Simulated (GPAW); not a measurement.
# SmP (Fm-3m) in GPAW: settings compared

The runs below take SmP through equation of state, with PBE, PBE+D4.

Everything below comes from runs of GPAW 26.7.0. Logs are shortened: lines on timing, memory, paths and dates and some standing lists are left out, and cuts for length are marked. The log counts tension as positive stress, the text compression.

## (1) The structure

It takes space group Fm-3m (No. 225, cubic). The conventional cell has a = 5.760 Å, b = 5.760 Å, c = 5.760 Å, α = 90.00°, β = 90.00°, γ = 90.00°. Sm (site symmetry m-3m) has 6 P at 2.88 Å as nearest neighbours. P (site symmetry m-3m) has 6 Sm at 2.88 Å as nearest neighbours.

## (2) Equation of state, PBE, collinear spin, ferromagnetic start

run.py

```python
from ase.eos import EquationOfState
from ase.io import Trajectory, read
from ase.units import GPa
from gpaw import GPAW, PW

atoms = read('SmP.xyz')
atoms.set_initial_magnetic_moments([5.0, 0.0])

traj = Trajectory('eos.traj', 'w')
volumes, energies = [], []
for x in [0.94, 0.96, 0.98, 1.0, 1.02, 1.04, 1.06]:
    a = atoms.copy()
    a.set_cell(atoms.cell * x**(1 / 3), scale_atoms=True)
    calc = GPAW(mode=PW(800),
                xc='PBE',
                kpts={'size': (6, 6, 6), 'gamma': True},
                occupations={'name': 'fermi-dirac', 'width': 0.05},
                nbands=24,
                convergence={'density': 1e-05, 'energy': 1e-05},
                maxiter=150,
                txt=f'eos-{x:.2f}.txt')
    a.calc = calc
    energies.append(a.get_potential_energy(force_consistent=True))
    volumes.append(a.get_volume())
    p = -a.get_stress()[:3].mean() / GPa
    calc.write(f'eos-{x:.2f}.gpw')
    traj.write(a)
    print(f'{x:.2f} {volumes[-1]:10.4f} A^3 {energies[-1]:14.6f} eV {p:9.3f} GPa', flush=True)

v0, e0, B = EquationOfState(volumes, energies, eos='birchmurnaghan').fit()
print(f'V0 = {v0:.4f} A^3, E0 = {e0:.6f} eV, B0 = {B / GPa:.2f} GPa')
```

SmP.xyz

```xyz
2
Lattice="0.0000000000 2.8800000000 2.8800000000 2.8800000000 0.0000000000 2.8800000000 2.8800000000 2.8800000000 0.0000000000" Properties=species:S:1:pos:R:3 pbc="T T T"
Sm     0.0000000000      0.0000000000      0.0000000000
P      2.8800000000      2.8800000000      2.8800000000
```

Potentials or basis: GPAW PAW data sets (gpaw-data 1.2.1), pw.

Launch:

```bash
$ OMP_NUM_THREADS=1 python run.py
```

Output:

```text
__  _  _
 | _ |_)|_||  |
 |__||  | ||/\| - 26.7.0

Input parameters:
  mode=PW(ecut=800.0),
  convergence={'density': 1e-05, 'energy': 1e-05},
  kpts=MonkhorstPack(size=(6, 6, 6), gamma=True),
  maxiter=150,
  nbands=24,
  occupations=Occupations(name='fermi-dirac', width=0.05),
  xc=XC(name='PBE')

Diagonalizing LCAO Hamiltonian
Converting LCAO to pw mode

                P

       Sm

Atoms  # Å, Bohr magnetons
|   | symbol |        x |        y |        z |    initial magnetic moments |
|---|--------|----------|----------|----------|-----------------------------|
| 0 |     Sm | 0.000000 | 0.000000 | 0.000000 | ( 0.0000,  0.0000,  5.0000) |
| 1 |      P | 2.821208 | 2.821208 | 2.821208 | ( 0.0000,  0.0000,  0.0000) |

Unit cell  # Å
| periodic |        x |        y |        z |  lengths |    angles |
|----------|----------|----------|----------|----------|-----------|
|      yes | 0.000000 | 2.821208 | 2.821208 | 3.989791 | 60.000000 |
|      yes | 2.821208 | 0.000000 | 2.821208 | 3.989791 | 60.000000 |
|      yes | 2.821208 | 2.821208 | 0.000000 | 3.989791 | 60.000000 |

Number of symmetries: 48
Symmetry operations  # r_c * U_cc + t_c -> r_c
|    | kind |            matrix            |
|----|------|------------------------------|
|  0 |  σ   |  1, 0, 0,  1, 0,-1,  1,-1, 0 |
|  1 |  C2  |  1, 0, 0,  1,-1, 0,  1, 0,-1 |
|  2 |  E   |  1, 0, 0,  0, 1, 0,  0, 0, 1 |
|  3 |  σ   |  1, 0, 0,  0, 0, 1,  0, 1, 0 |
|  4 |  C4  |  1, 0,-1,  1, 0, 0,  1,-1, 0 |
|  5 |  S6  |  1, 0,-1,  1,-1, 0,  1, 0, 0 |
|  6 |  σ   |  1, 0,-1,  0, 1,-1,  0, 0,-1 |
|  7 |  C3  |  1, 0,-1,  0, 0,-1,  0, 1,-1 |
|  8 |  S6  |  1,-1, 0,  1, 0, 0,  1, 0,-1 |
|  9 |  C4  |  1,-1, 0,  1, 0,-1,  1, 0, 0 |
| 10 |  C3  |  1,-1, 0,  0,-1, 1,  0,-1, 0 |
| 11 |  σ   |  1,-1, 0,  0,-1, 0,  0,-1, 1 |
| 12 |  σ   |  0, 1, 0,  1, 0, 0,  0, 0, 1 |
| 13 |  C4  |  0, 1, 0,  0, 1,-1, -1, 1, 0 |
| 14 |  C3  |  0, 1, 0,  0, 0, 1,  1, 0, 0 |
| 15 |  S6  |  0, 1, 0, -1, 1, 0,  0, 1,-1 |
| 16 |  C2  |  0, 1,-1,  1, 0,-1,  0, 0,-1 |
| 17 |  σ   |  0, 1,-1,  0, 1, 0, -1, 1, 0 |
| 18 |  S4  |  0, 1,-1,  0, 0,-1,  1, 0,-1 |
| 19 |  C4  |  0, 1,-1, -1, 1, 0,  0, 1, 0 |
| 20 |  C3  |  0, 0, 1,  1, 0, 0,  0, 1, 0 |
| 21 |  σ   |  0, 0, 1,  0, 1, 0,  1, 0, 0 |
| 22 |  S6  |  0, 0, 1,  0,-1, 1, -1, 0, 1 |
| 23 |  C4  |  0, 0, 1, -1, 0, 1,  0,-1, 1 |
| 24 |  S4  |  0, 0,-1,  1, 0,-1,  0, 1,-1 |
| 25 |  C3  |  0, 0,-1,  0, 1,-1,  1, 0,-1 |
| 26 |  C2  |  0, 0,-1,  0,-1, 0, -1, 0, 0 |
| 27 |  S6  |  0, 0,-1, -1, 0, 0,  0,-1, 0 |
| 28 |  S4  |  0,-1, 1,  1,-1, 0,  0,-1, 0 |
| 29 |  C4  |  0,-1, 1,  0, 0, 1, -1, 0, 1 |
| 30 |  C2  |  0,-1, 1,  0,-1, 0,  1,-1, 0 |
| 31 |  σ   |  0,-1, 1, -1, 0, 1,  0, 0, 1 |
| 32 |  C3  |  0,-1, 0,  1,-1, 0,  0,-1, 1 |
| 33 |  S6  |  0,-1, 0,  0, 0,-1, -1, 0, 0 |
| 34 |  S4  |  0,-1, 0,  0,-1, 1,  1,-1, 0 |
| 35 |  C2  |  0,-1, 0, -1, 0, 0,  0, 0,-1 |
| 36 |  C2  | -1, 1, 0,  0, 1, 0,  0, 1,-1 |
| 37 |  S6  | -1, 1, 0,  0, 1,-1,  0, 1, 0 |
| 38 |  S4  | -1, 1, 0, -1, 0, 1, -1, 0, 0 |
| 39 |  C3  | -1, 1, 0, -1, 0, 0, -1, 0, 1 |
| 40 |  S6  | -1, 0, 1,  0, 0, 1,  0,-1, 1 |
| 41 |  C2  | -1, 0, 1,  0,-1, 1,  0, 0, 1 |
| 42 |  C3  | -1, 0, 1, -1, 1, 0, -1, 0, 0 |
| 43 |  S4  | -1, 0, 1, -1, 0, 0, -1, 1, 0 |
| 44 |  C2  | -1, 0, 0,  0, 0,-1,  0,-1, 0 |
| 45 |  i   | -1, 0, 0,  0,-1, 0,  0, 0,-1 |
| 46 |  σ   | -1, 0, 0, -1, 1, 0, -1, 0, 1 |
| 47 |  C2  | -1, 0, 0, -1, 0, 1, -1, 1, 0 |

BZ-sampling:
  Number of BZ points: 216
  Number of IBZ points: 16

  Monkhorst-Pack size: [6, 6, 6]
  Monkhorst-Pack shift: [0.08333333333333333, 0.08333333333333333, 0.08333333333333333]

K-points  # in reciprocal-cell coordinates
|     |                                coordinates |     weight |
|-----|--------------------------------------------|------------|
|   0 | (  0.00000000,   0.00000000,   0.00000000) | 0.00462963 |
|   1 | (  0.16666667,   0.16666667,   0.00000000) | 0.02777778 |
|   2 | (  0.16666667,   0.16666667,   0.16666667) | 0.03703704 |
|   3 | (  0.33333333,   0.16666667,   0.16666667) | 0.05555556 |
|   4 | (  0.33333333,   0.33333333,  -0.33333333) | 0.05555556 |
|   5 | (  0.33333333,   0.33333333,   0.00000000) | 0.02777778 |
|   6 | (  0.33333333,   0.33333333,   0.16666667) | 0.11111111 |
|   7 | (  0.33333333,   0.33333333,   0.33333333) | 0.03703704 |
|   8 | (  0.50000000,   0.33333333,  -0.33333333) | 0.11111111 |
|   9 | (  0.50000000,   0.33333333,  -0.16666667) | 0.05555556 |
| ... |                                            |            |
|  15 | (  0.50000000,   0.50000000,   0.50000000) | 0.01851852 |

Plane wave coefficients: 2332
Cutoff: 800.0 eV

Spin-components: 2 (collinear spins)
Bands:           24
Projectors:      13
Spin-degeneracy: 1
Datatype:        complex128

Parallelization:
  kpt:    1
  domain: 1
  band:   1

Density:
  Valence electrons: 21.0
  Components: 2
  Grid points: [27 27 27]
  Charge: 0.0  # |e|

Potential:
  Grid points: [27 27 27]

species:
  Sm:
    name:    Samarium
    Z:       62.0
    valence: 16
    core:    46
    charge:  0.0  # [|e|]
    compensation charges:
      type: gauss
      rc: 0.35  # [Å]
      lmax: 2
    cutoffs:
      filter: 1.17  # [Å]
      core: 1.94  # [Å]
    projectors
    | kind |    occ | energy [eV] | rcut [Å] |
    |------|--------|-------------|----------|
    |   5s |  2.000 |     -43.270 |    1.164 |
    |   6s |  2.000 |      -3.583 |    1.164 |
    |   5p |  6.000 |     -23.232 |    1.164 |
    |   6p |  0.000 |      -1.208 |    1.164 |
    |   5d |  0.000 |      -1.682 |    1.164 |
    |   4f |  6.000 |      -2.465 |    1.164 |
    |    d |        |      25.529 |    1.164 |
    |    f |        |      24.746 |    1.164 |

    Using partial waves for Sm as LCAO basis

  P:
    name:    Phosphorus
    Z:       15.0
    valence: 5
    core:    10
    charge:  0.0  # [|e|]
    compensation charges:
      type: gauss
      rc: 0.30  # [Å]
      lmax: 2
    cutoffs:
      filter: 1.69  # [Å]
      core: 1.81  # [Å]
    projectors
    | kind |    occ | energy [eV] | rcut [Å] |
    |------|--------|-------------|----------|
    |   3s |  2.000 |     -13.968 |    0.953 |
    |   3p |  3.000 |      -5.506 |    0.953 |
    |    s |        |      13.244 |    0.953 |
    |    p |        |      21.705 |    0.953 |
    |    d |        |       0.000 |    0.953 |

    Using partial waves for P as LCAO basis

Reference energy: -293040.683376  # eV

eigensolver:
  PPCG
  Converge bands: occupied
  niter=2

density mixing:
  MSR1-Mixer
  Pratt-step length: 0.05
  Maximum mixing coefficient: 0.75
  Old densities: 10
  SVD Regularization: 0.005
  Good broyden scale: 1.0
  Trust region scale: 1.0
  Backstep threshold: 4.0
  History deletion threshold: 6.0
  Fourier metric: weight=20.0, sigma=0.015

occupation numbers:
  Fermi-Dirac:
    width: 0.0500  # eV

poisson solver:
  ecut: 6400.0  # eV

xc functional:
  name: PBE with 2 nearest neighbor stencil

convergence criteria:
- Maximum integral of absolute [dens]ity change: 1e-05 electrons / valence electron
- Maximum [total energy] change in last 3 cyles: 1e-05 eV / valence electron
- Maximum integral of absolute [eigenst]ate change: 4e-08 eV^2 / valence electron
maximum number of iterations: 150

SCF iterations
|iter     | |      energy | eigst |  dens |  magmom |
|---------|-|-------------|-------|-------|---------|
|iter:   1| |  -23.244182 | +0.32 |       |  +5.0089|
|iter:   2| |  -16.706841 | -0.89 | -0.37 |  +4.8827|
|iter:   3| |  -15.708961 | -1.50 | -0.93 |  +4.8803|
|iter:   4| |  -16.296896 | -1.38 | -1.08 |  +4.9057|
|iter:   5| |  -15.616996 | -1.69 | -0.72 |  +4.9973|
|iter:   6| |  -15.649510 | -2.35 | -1.22 |  +5.1140|
|iter:   7| |  -15.657743 | -3.77 | -1.34 |  +5.1993|
|iter:   8| |  -15.645560 | -3.40 | -1.67 |  +5.2116|
|iter:   9| |  -15.645743 | -5.14 | -2.06 |  +5.2073|
|iter:  10| |  -15.646408 | -4.55 | -2.20 |  +5.1967|
|iter:  11| |  -15.646511 | -5.73 | -2.90 |  +5.1936|
|iter:  12| |  -15.646567c| -6.48 | -3.27 |  +5.1912|
|iter:  13| |  -15.646568c| -7.12 | -3.95 |  +5.1907|
|iter:  14| |  -15.646568c| -8.14c| -4.36 |  +5.1902|
|iter:  15| |  -15.646569c| -8.70c| -5.09c|  +5.1902|

Converged in 15 steps
Energy contributions relative to reference atoms: (reference = -293040.683376)

Energy contributions:
  Kinetic:         -20.021213
  Coulomb:          16.064095
  Zero:              1.267122
  External:          0.000000
  Xc:              -12.903907
  Entropy:          -0.105333
  Spinorbit:         0.000000
  ----------------------------
  Free energy:     -15.699235
  Extrapolated:    -15.646569

dipole moment: (-32.828521, -32.828521, -32.828521)  # |e|*Ang

Total magnetic moment: (0.000000, 0.000000, 5.190194)

Local magnetic moments
|        x |        y |         z |
|----------|----------|-----------|
| 0.000000 | 0.000000 |  5.168488 |  # Sm   0
| 0.000000 | 0.000000 | -0.115405 |  # P    1

Fermi level: 8.363
Eigenvalues  # (at kpt = [0.000, 0.000, 0.000])
| band index |      eig [eV] | occ [0-1] |      eig [eV] | occ [0-1] |
|------------|---------------|-----------|---------------|-----------|
|          0 |       -30.806 |     1.000 |       -28.386 |     1.000 |
|          1 |       -10.091 |     1.000 |        -8.300 |     1.000 |
|          2 |       -10.091 |     1.000 |        -8.300 |     1.000 |
|          3 |       -10.091 |     1.000 |        -8.300 |     1.000 |
|          4 |        -1.400 |     1.000 |        -1.461 |     1.000 |
|          5 |         7.600 |     1.000 |         8.786 |     0.000 |
[... 8 lines left out ...]
|         14 |        10.243 |     0.000 |        12.125 |     0.000 |
|         15 |        10.478 |     0.000 |        12.125 |     0.000 |
|        ... |               |           |               |           |
|         23 |        23.984 |     0.000 |        24.515 |     0.000 |

No gap
No difference between direct/indirect transitions

Stress tensor  # eV/Ang^3
|         x |         y |         z |
|-----------|-----------|-----------|
| -0.054092 |  0.000000 |  0.000000 |
|  0.000000 | -0.054092 |  0.000000 |
|  0.000000 |  0.000000 | -0.054092 |

# Writing to eos-0.94.gpw (mode='')
```

Run time: 6.8 min. Hardware: 1 thread of Intel Xeon Platinum 8375C at 2.90GHz (Ice Lake), shared host; peak memory 0.45 GiB.

Results:

```
Equilibrium volume : 25.23 Å³/atom (rough: see the caveat)
Bulk modulus       : 61 GPa (rough)
```

Energy against volume, from the lowest point:
| volume (Å³/atom) | energy (meV/atom) |
| --- | --- |
| 22.455 | 69.24 |
| 22.932 | 46.02 |
| 23.410 | 28.01 |
| 23.888 | 14.76 |
| 24.366 | 5.92 |
| 24.843 | 1.11 |
| 25.321 | 0.00 |

Caveat: one-centre terms of the f shell are cut off; the magnetic or orbital state may not be the lowest; the minimum lies near or beyond the end of the volumes run; spin-orbit coupling is left out, which moves the levels of the heavy elements; without U or exact exchange the f levels are misplaced, which can shift volumes.

## (3) Equation of state, PBE+D4, collinear spin, ferromagnetic start

run.py, as its differences from that of step 2:

```diff
@@ -1 +1,2 @@
+from ase.calculators.mixing import SumCalculator
 from ase.eos import EquationOfState
@@ -3,5 +4,6 @@
 from ase.units import GPa
+from dftd4.ase import DFTD4
 from gpaw import GPAW, PW
 
-atoms = read('SmP.xyz')
+atoms = read('POSCAR')
 atoms.set_initial_magnetic_moments([5.0, 0.0])
@@ -21,4 +23,4 @@
                 txt=f'eos-{x:.2f}.txt')
-    a.calc = calc
-    energies.append(a.get_potential_energy(force_consistent=True))
+    a.calc = SumCalculator([calc, DFTD4(method='pbe')])
+    energies.append(a.get_potential_energy())
     volumes.append(a.get_volume())
```

POSCAR

```
SmP
1.0
    0.0000000000      2.8800000000      2.8800000000
    2.8800000000      0.0000000000      2.8800000000
    2.8800000000      2.8800000000      0.0000000000
Sm P
1 1
Direct
    0.0000000000      0.0000000000      0.0000000000
    0.5000000000      0.5000000000      0.5000000000
```

Potentials or basis: GPAW PAW data sets (gpaw-data 1.2.1), pw.

Launch:

```bash
$ OMP_NUM_THREADS=1 python run.py
```

It took 6.5 min on 1 thread of Intel Xeon Platinum 8375C at 2.90GHz (Ice Lake), shared host; peak memory 0.42 GiB.

It converged, with:

- Equilibrium volume: 24.35 Å³/atom
- Bulk modulus: 64 GPa
- Pressure derivative of the bulk modulus: 3.4

Energy against volume, from the lowest point:
| volume (Å³/atom) | energy (meV/atom) |
| --- | --- |
| 22.455 | 33.38 |
| 22.932 | 18.13 |
| 23.410 | 7.74 |
| 23.888 | 1.82 |
| 24.366 | 0.00 |
| 24.843 | 1.94 |
| 25.321 | 7.31 |

Caveat: one-centre terms of the f shell are cut off; the magnetic or orbital state may not be the lowest; spin-orbit coupling is left out, which moves the levels of the heavy elements; without U or exact exchange the f levels are misplaced, which can shift volumes. Zero-point motion and thermal expansion aren't in these numbers.
